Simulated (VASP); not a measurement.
# CdTe (P6_3mc) in VASP: further runs

One crystal, CdTe, is run at these levels: r2SCAN; tasks: single point.

All numbers are computed with VASP 6.6.1; they aren't measurements. Logs are shortened: lines on timing, memory, paths and dates and some standing lists are left out, and cuts for length are marked.

### Step 1. The crystal as given

It takes space group P6_3mc (No. 186, hexagonal). The conventional cell has a = 4.633 Å, b = 4.633 Å, c = 7.602 Å, α = 90.00°, β = 90.00°, γ = 120.00°. Te (site symmetry 3m) has 4 Cd at 2.84 to 2.85 Å as nearest neighbours. Cd (site symmetry 3m) is surrounded by 4 Te at 2.84 to 2.85 Å.

Measurements of this composition are mostly on another form, of space group No. 216.

### Step 2. Single point, r2SCAN

INCAR reads:

```
PREC = Accurate
ENCUT = 500
EDIFF = 1E-6
ISMEAR = 0
SIGMA = 0.05
LREAL = F
LASPH = T
NELM = 100
ALGO = Normal
ISIF = 2
LWAVE = F
LCHARG = F
METAGGA = R2SCAN
LMIXTAU = T
NBANDS = 26
ADDGRID = F
```

KPOINTS reads:

```
regular mesh
0
Gamma
  2 2 1
```

POSCAR reads:

```
CdTe
1.0
    4.6332671542      0.0000000000      0.0000000000
   -2.3166335771      4.0125270580      0.0000000000
    0.0000000000      0.0000000000      7.6024321800
Te Cd
2 2
Direct
    0.6666666667      0.3333333333      0.8746354400
    0.3333333333      0.6666666667      0.3746354400
    0.6666666667      0.3333333333      0.5003645600
    0.3333333333      0.6666666667      0.0003645600
```

Potentials or basis: VASP PAW PBE potentials, release 64 (Te, Cd).

Started as:

```
$ cat potpaw_PBE.64/Te/POTCAR potpaw_PBE.64/Cd/POTCAR > POTCAR
$ mpirun -np 1 vasp_std > vasp.out
```

OUTCAR:

```text
PREC = Accurate
   ENCUT = 500
   EDIFF = 1E-6
   ISMEAR = 0
   LREAL = F
   LASPH = T
   NELM = 100
   ISIF = 2
   METAGGA = R2SCAN

 Found      2 irreducible k-points:

 Following reciprocal coordinates:
            Coordinates               Weight
  0.000000  0.000000  0.000000      1.000000
  0.500000  0.000000  0.000000      3.000000
   k-points           NKPTS =      2   k-points in BZ     NKDIM =      2   number of bands    NBANDS=     26
   number of dos      NEDOS =    301   number of ions     NIONS =      4
   total plane-waves  NPLWV =  72576
   dimension x,y,z NGX =    36 NGY =   36 NGZ =   56
   dimension x,y,z NGXF=    72 NGYF=   72 NGZF=  112
   ions per type =               2   2
   NGX,Y,Z   is equivalent  to a cutoff of  12.92, 12.92, 12.25 a.u.
   NGXF,Y,Z  is equivalent  to a cutoff of  25.83, 25.83, 24.49 a.u.
 SYSTEM =  unknown system
   PREC   = accura    normal or accurate (medium, high low for compatibility)
   ISTART =      0    job   : 0-new  1-cont  2-samecut
   ICHARG =      2    charge: 1-file 2-atom 10-const
   ISPIN  =      1    spin polarized calculation?
   LNONCOLLINEAR =      F non collinear calculations
   LSORBIT =      F    spin-orbit coupling
   LASPH  =      T    aspherical Exc in radial PAW
   ENCUT  =  500.0 eV  36.75 Ry    6.06 a.u.   8.45  8.45 13.86*2*pi/ulx,y,z
   NELM   =    100;   NELMIN=  2; NELMDL= -5     # of ELM steps
   EDIFF  = 0.1E-05   stopping-criterion for ELM
   LREAL  =      F    real-space projection
   EDIFFG = 0.1E-04   stopping-criterion for IOM
   NSW    =      0    number of steps for IOM
   IBRION =     -1    ionic relax: 0-MD 1-quasi-New 2-CG
   NFREE  =      0    steps in history (QN), initial steepest desc. (CG)
   ISIF   =      2    stress and relaxation
   ISYM   =      2    0-nonsym 1-usesym 2-fastsym
   POTIM  = 0.5000    time-step for ionic-motion
   TEBEG  =    0.0;   TEEND  =   0.0 temperature during run
   PSTRESS=    0.0 pullay stress
   NELECT =      36.0000    total number of electrons
   NUPDOWN=      -1.0000    fix difference up-down
   EMIN   =  10.00;   EMAX   =-10.00  energy-range for DOS
   EFERMI =   0.00;   METHOD = LEGACY
   ISMEAR =     0;   SIGMA  =   0.05  broadening in eV -4-tet -1-fermi 0-gaus
   EFERMI_NEDOS =   21; number of points for ismear=-14 and -15
   IALGO  =     38    algorithm
   IMIX   =      4    mixing-type and parameters
     AMIX     =   0.40;   BMIX     =  1.00
     AMIX_MAG =   1.60;   BMIX_MAG =  1.00
  volume/ion in A,a.u.               =      35.33       238.45
  Fermi-wavevector in a.u.,A,eV,Ry     =   1.037743  1.961049 14.652250  1.076910
  Thomas-Fermi vector in A             =   2.172195
   LORBIT       =      0    0 simple, 1 ext, 2 COOP (PROOUT), +10 PAW based schemes
   METAGGA = R2SCAN    functional components
   LHFCALC =     F    Hartree Fock is set to
   AEXX    =    0.0000 exact exchange contribution
   IVDW    =     0    specifies the selected vdW correction
   LEPSILON=     F    determine dielectric tensor
   LRPA    =     F    only Hartree local field effects (RPA)
 non-spin polarized calculation
 Gauss-broadening in eV      SIGMA  =   0.05
  energy-cutoff  :      500.00
  volume of cell :      141.34
 maximum number of plane-waves:      3633
 NGX is ok and might be reduce to    36
   NGX = 17   NGY = 17   NGZ = 27

 number of electron      35.9999995 magnetization

 Free energy of the ion-electron system (eV)
  ---------------------------------------------------
  ext. energy  EPLUGINS =         0.00000000
  ---------------------------------------------------
  free energy    TOTEN  =       -92.23615072 eV

  energy without entropy =      -92.23615072  energy(sigma->0) =      -92.23615072

 E-fermi :   2.1747     XC(G=0):  -8.8784

 val. band max:        1.8886525257   @ k =   0.0000   0.0000   0.0000
 cond. band min:       3.0367410657   @ k =   0.0000   0.0000   0.0000
 fundamental gap:      1.1480885400
 Fermi energy:         2.1747399197

 k-point     1 :       0.0000    0.0000    0.0000
  band No.  band energies     occupation
      1      -9.4089      2.00000
      2      -9.0444      2.00000
      3      -6.7382      2.00000
      4      -6.7222      2.00000
      5      -6.7222      2.00000
      6      -6.6772      2.00000
[... 18 lines left out ...]
     25       7.9821      0.00000
     26       9.4749      0.00000

 k-point     2 :       0.5000    0.0000    0.0000
  band No.  band energies     occupation
      1      -9.0465      2.00000
      2      -8.9376      2.00000
      3      -6.6781      2.00000
      4      -6.6676      2.00000
      5      -6.5907      2.00000
      6      -6.5861      2.00000
[... 18 lines left out ...]
     25       9.5606      0.00000
     26      10.5321      0.00000

------------------------ aborting loop because EDIFF is reached ----------------------------------------

  FORCE on cell =-STRESS in cart. coord.  units (eV):
  Direction    XX          YY          ZZ          XY          YZ          ZX
  --------------------------------------------------------------------------------------
  -------------------------------------------------------------------------------------
  Total        2.9206337      2.9206337     -2.5001074      0.0000000      0.0000000      0.0000000
  in kB       33.1077599     33.1077599    -28.3407523      0.0000000      0.0000000      0.0000000
  external PRESSURE =      12.6249225 kB  Pullay stress =       0.0000000 kB

 VOLUME and BASIS-vectors are now :
 -----------------------------------------------------------------------------
  energy-cutoff  :      500.00
  volume of cell :      141.34
      direct lattice vectors                 reciprocal lattice vectors
     4.633267154  0.000000000  0.000000000     0.215830421  0.124609752  0.000000000
    -2.316633577  4.012527058  0.000000000     0.000000000  0.249219503  0.000000000
     0.000000000  0.000000000  7.602432180     0.000000000  0.000000000  0.131536852

 POSITION                                       TOTAL-FORCE (eV/Angst)
 -----------------------------------------------------------------------------------
      2.31663      1.33751      6.64936         0.000000     -0.000000     -0.165892
     -0.00000      2.67502      2.84814         0.000000     -0.000000     -0.165892
      2.31663      1.33751      3.80399        -0.000000      0.000000      0.165892
     -0.00000      2.67502      0.00277         0.000000     -0.000000      0.165892
 -----------------------------------------------------------------------------------
    total drift:                               -0.000000     -0.000000     -0.002085

  FREE ENERGIE OF THE ION-ELECTRON SYSTEM (eV)
  ---------------------------------------------------
  free  energy   TOTEN  =       -92.2361507155 eV

  energy  without entropy=      -92.2361507155  energy(sigma->0) =      -92.23615072
```

stdout:

```text
POSCAR found type information on POSCAR TeCd
 POSCAR found :  2 types and       4 ions
 scaLAPACK will be used
 -----------------------------------------------------------------------------
|                                                                             |
|                                                                             |
|     You enforced a specific xc type in the INCAR file but a different       |
|     I HOPE YOU KNOW WHAT YOU ARE DOING!                                     |
|                                                                             |
 -----------------------------------------------------------------------------

 LDA part: xc-table for (None), standard interpolation
 POSCAR, INCAR and KPOINTS ok, starting setup
 FFT: planning ... GRIDC
 FFT: planning ... GRID_SOFT
 FFT: planning ... GRID
 WAVECAR not read
 entering main loop
```

Wall time 65 s (1 thread of Intel Xeon 6975P-C (Granite Rapids), shared host); peak memory 0.26 GiB.

These settings aren't checked as converged: the numbers below hold their error.

Results:

```
Free energy            : -92.2362 eV
Pressure               : 1.3 GPa
Largest force          : 0.166 eV/Å
Band gap on the k mesh : 1.15 eV, direct
```

Caveat: the k mesh is coarse (spacing up to 0.83 Å⁻¹), so the values aren't converged; the PAW data sets were made with another functional, which shifts forces and pressure a little; spin-orbit coupling is left out, which moves the levels of the heavy elements.

### Step 3. Single point, r2SCAN

INCAR is that of step 2.

KPOINTS is that of step 2.

POSCAR reads:

```
CdTe
1.0
    4.6332671542      0.0000000000      0.0000000000
   -2.3166335771      4.0125270580      0.0000000000
    0.0000000000      0.0000000000      7.6024321800
Te Cd
2 2
Direct
    0.6312480000      0.3140710000      0.8723160000
    0.3231920000      0.6621250000      0.3836760000
    0.6530250000      0.3292040000      0.5078560000
    0.3374040000      0.6721380000      0.0060030000
```

Potentials or basis: VASP PAW PBE potentials, release 64 (Te, Cd).

Started as:

```
$ cat potpaw_PBE.64/Te/POTCAR potpaw_PBE.64/Cd/POTCAR > POTCAR
$ mpirun -np 1 vasp_std > vasp.out
```

Wall time 85 s (1 thread of Intel Xeon 6975P-C (Granite Rapids), shared host); peak memory 0.25 GiB.

The run converged, but some of its settings lie outside the range that counts as converged, so its numbers aren't taken as properties of the crystal.

Results:

| Quantity | Value |
| --- | --- |
| Free energy | -92.1835 eV |
| Pressure | 1.5 GPa |
| Largest force | 0.560 eV/Å |
| Band gap on the k mesh | 1.10 eV, direct |

Caveat: the k mesh is coarse (spacing up to 0.83 Å⁻¹), so the values aren't converged; the PAW data sets were made with another functional, which shifts forces and pressure a little; spin-orbit coupling is left out, which moves the levels of the heavy elements.
